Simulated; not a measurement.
GaFe3: a fit and a missing row

GaFe3, Pm-3m, a = 3.598 Å. The structure is a COD entry; whether it is the stable form wasn't checked. The program: PBEsol, PAW, 420 eV, Γ-centred 12×12×12 mesh on 4 atoms, Gaussian smearing 0.10 eV; collinear spin, largest moment 2.3 μB. Symmetry fixes shape and atoms, so the cell is only scaled; pressure is positive in compression.

```tsv
V (Å³/atom)	P (GPa)
10.249	30.85
10.598	21.48
10.947	13.14
11.297	6.01
11.646	0.00
11.995	?
12.345	-9.77
12.811	-14.86
```

Q: Take V0 = 11.646 Å³/atom, fit the third-order Birch–Murnaghan form to the other rows, and predict the missing pressure.

A: With the Eulerian strain f = ½[(V0/V)^(2/3) − 1] and y = P/[3f(1 + 2f)^(5/2)], the form is the line y = B0 + 1.5 B0 (B0′ − 4) f. Rows (f, y): 0.04446, 186.9; 0.03244, 188.6; 0.02106, 187.6; 0.01025, 185.8; -0.01906, 188.3; -0.03079, 188.6. Means f = 0.009727, y = 187.63; Σ(Δf)² = 0.004321, ΣΔfΔy = -0.06321; the slope is their ratio. y = 187.8 − 14.63 f GPa, so B0 = 187.8 GPa and B0′ = 4 + 2 × (-14.63)/(3 × 187.8) = 3.95. At V = 11.995, f = -0.00975, y = 187.94 and P = -5.23 GPa. The run gave -5.21 GPa, so the fit is 0.02 GPa too low, within the rms miss on the fitted rows (0.07 GPa). Note that the largest moment runs from 2.01 to 2.43 μB along the series.

The largest moment runs from 2.01 to 2.43 μB along the series, so B0 and B0′ hold the change of the moment too.

Only parallel moments were tried here.

Wall time of the runs with 4 atoms in the input, where recorded: PBEsol single point (7 runs), 28 to 39 s each; PBEsol cell relaxation, 1.7 min. They ran on one thread of Arm Neoverse V1. Launch command: `dft run input.yaml --threads 1 --pin off --max-ram 2560MiB --backend cpu --events-out ev --progress --plain --runs-dir out`. The times give a sense of scale, and aren't a controlled comparison. The hosts were shared with other jobs. The program was a development build.
